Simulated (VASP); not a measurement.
Here is a VASP 6.6.1 calculation.

The input POSCAR:

```
TiSe2
1.0
    3.5360000000      0.0000000000      0.0000000000
   -1.7680000000      3.0622658278      0.0000000000
    0.0000000000      0.0000000000      6.0040000000
Se Ti
2 1
Direct
    0.6666666667      0.3333333333      0.7448000000
    0.3333333333      0.6666666667      0.2552000000
    0.0000000000      0.0000000000      0.0000000000
```

The input INCAR.step1:

```
SYSTEM = TiSe2
PREC = Accurate
ENCUT = 520
EDIFF = 1E-6
ISMEAR = -1
SIGMA = 0.05
LREAL = .False.
LASPH = .True.
NELM = 60
ALGO = Normal
ISIF = 2
LWAVE = .False.
LCHARG = .True.
LMAXMIX = 4
GGA = PE
NBANDS = 18
```

File KPOINTS.step1:

```
Automatic mesh
0
Gamma
  9 9 5
  0 0 0
```

Contents of INCAR.step2:

```
SYSTEM = TiSe2
PREC = Accurate
ENCUT = 520
EDIFF = 1E-6
ISMEAR = 0
SIGMA = 0.05
LREAL = .False.
LASPH = .True.
NELM = 60
ALGO = Normal
ISIF = 2
LWAVE = .False.
LCHARG = .False.
LMAXMIX = 4
GGA = PE
NBANDS = 18
ICHARG = 11
```

The input KPOINTS.step2:

```
path GMKGALHA,LM,KH
10
line-mode
reciprocal
 0.0000000000  0.0000000000  0.0000000000  G
 0.5000000000  0.0000000000  0.0000000000  M

 0.5000000000  0.0000000000  0.0000000000  M
 0.3333333333  0.3333333333  0.0000000000  K

 0.3333333333  0.3333333333  0.0000000000  K
 0.0000000000  0.0000000000  0.0000000000  G

 0.0000000000  0.0000000000  0.0000000000  G
 0.0000000000  0.0000000000  0.5000000000  A

 0.0000000000  0.0000000000  0.5000000000  A
 0.5000000000  0.0000000000  0.5000000000  L

 0.5000000000  0.0000000000  0.5000000000  L
 0.3333333333  0.3333333333  0.5000000000  H

 0.3333333333  0.3333333333  0.5000000000  H
 0.0000000000  0.0000000000  0.5000000000  A

 0.5000000000  0.0000000000  0.5000000000  L
 0.5000000000  0.0000000000  0.0000000000  M

 0.3333333333  0.3333333333  0.0000000000  K
 0.3333333333  0.3333333333  0.5000000000  H
```

Potentials or basis: VASP PAW PBE potentials, release 64 (Se, Ti_pv).

The run is started by

```bash
$ cat potpaw_PBE.64/Se/POTCAR potpaw_PBE.64/Ti_pv/POTCAR > POTCAR
$ cp INCAR.step1 INCAR
$ cp KPOINTS.step1 KPOINTS
$ mpirun -np 1 vasp_std > vasp.out
$ cp INCAR.step2 INCAR
$ cp KPOINTS.step2 KPOINTS
$ mpirun -np 1 vasp_std > vasp.out
```

Predict the band gap along the path.

none (metal or under the smearing width).

Levels at the corners of the path, in eV from the Fermi level:
```tsv
point	band 8	band 9	band 10	band 11	band 12	band 13	band 14	band 15
Γ	-2.31	0.19	0.45	0.45	0.49	0.49	0.65	3.31
M	-2.76	-2.70	-2.28	-1.38	0.09	1.34	1.73	3.19
M	-2.76	-2.70	-2.28	-1.38	0.09	1.34	1.73	3.19
K	-3.95	-2.57	-2.57	-2.37	1.10	1.62	1.62	2.56
K	-3.95	-2.57	-2.57	-2.37	1.10	1.62	1.62	2.56
Γ	-2.31	0.19	0.45	0.45	0.49	0.49	0.65	3.31
Γ	-2.31	0.19	0.45	0.45	0.49	0.49	0.65	3.31
A	-2.26	-2.26	0.27	0.27	0.44	0.44	1.22	3.63
A	-2.26	-2.26	0.27	0.27	0.44	0.44	1.22	3.63
L	-2.70	-2.49	-1.20	-0.98	-0.16	1.33	1.70	3.08
L	-2.70	-2.49	-1.20	-0.98	-0.16	1.33	1.70	3.08
H	-3.80	-3.12	-2.07	-2.07	1.10	1.25	1.25	3.39
H	-3.80	-3.12	-2.07	-2.07	1.10	1.25	1.25	3.39
A	-2.26	-2.26	0.27	0.27	0.44	0.44	1.22	3.63
L	-2.70	-2.49	-1.20	-0.98	-0.16	1.33	1.70	3.08
M	-2.76	-2.70	-2.28	-1.38	0.09	1.34	1.73	3.19
K	-3.95	-2.57	-2.57	-2.37	1.10	1.62	1.62	2.56
H	-3.80	-3.12	-2.07	-2.07	1.10	1.25	1.25	3.39
```

Caveat: the log is that of the step along the path at fixed density, whose energy, stress, charges and moments have no meaning.

Run time: the PBE band structure behind this (3 atoms in its input) needed 93 s of wall time on one MPI rank of Intel Xeon Platinum 8375C (Ice Lake). The host was shared with other jobs, which can slow a run.
